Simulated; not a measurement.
**⁵⁷Fe Mössbauer parameters in Cs₂ZnFeC₆N₆**

Cell: a computed structure from the Materials Project (it need not be an observed phase), taken as it stands.

```cif
data_Cs2ZnFeC6N6
_symmetry_space_group_name_H-M 'Fm-3m'
_symmetry_Int_Tables_number 225
_cell_length_a 10.4523
_cell_length_b 10.4523
_cell_length_c 10.4523
_cell_angle_alpha 90.000
_cell_angle_beta 90.000
_cell_angle_gamma 90.000
loop_
_atom_site_label
_atom_site_type_symbol
_atom_site_symmetry_multiplicity
_atom_site_Wyckoff_symbol
_atom_site_fract_x
_atom_site_fract_y
_atom_site_fract_z
Cs Cs 8 c 0.2500 0.2500 0.2500
Zn Zn 4 b 0.5000 0.5000 0.5000
Fe Fe 4 a 0.0000 0.0000 0.0000
C C 24 e 0.5000 0.8198 0.5000
N N 24 e 0.2932 0.5000 0.5000
```

One atom of each set is listed; the run and its k-mesh use a cell of 16 atoms with edges of 7.39, 7.39, 7.39 Å.

The numbers come from a DFT calculation (r2SCAN, plane waves and PAW, scalar-relativistic, collinear spin, 500 eV cutoff, Γ-centred 5×5×5 k-points, Fermi–Dirac smearing 0.05 eV). Start moments as typed (μB): 3 on each Fe, none on the rest.

Isomer shifts (against α-Fe) follow from the electron density at the nucleus, δ = α(ρ − ρ₀), with α = -0.330 mm s⁻¹ a₀³ and ρ₀ = 14889.24 a₀⁻³ from a line fitted to 9 measured compounds at this level of theory (rms miss 0.08 mm/s). ΔE_Q = ½eQV_zz(1 + η²/3)^½ with Q = 0.160 b for the 14.4 keV state.

Problem. Where do the absorption lines lie?

Solution. Fe (1 atom a cell): δ = -0.22, |ΔE_Q| = 0.00 mm/s, a single line at -0.22 mm/s.

The largest force is 1.3 eV/Å, so the atoms aren't at the calculated equilibrium and relaxing them would move these values. The program didn't check the stability of this electronic state in full, so a lower one may lie near. The start moments die out, and the run ends without spin. Shifts outside the range of the fitted compounds (-0.1 to 1.5 mm/s for Fe) are extrapolations.

The run took 1.8 min of wall time (1.8 min of CPU time) and 1.7 GiB at its peak, on 1 thread of Intel Xeon Platinum 8488C (Sapphire Rapids) (x86_64; 64 cores open to the job, memory cap 2.5 GiB, no GPU), a shared host with a load of 0.6 a core.
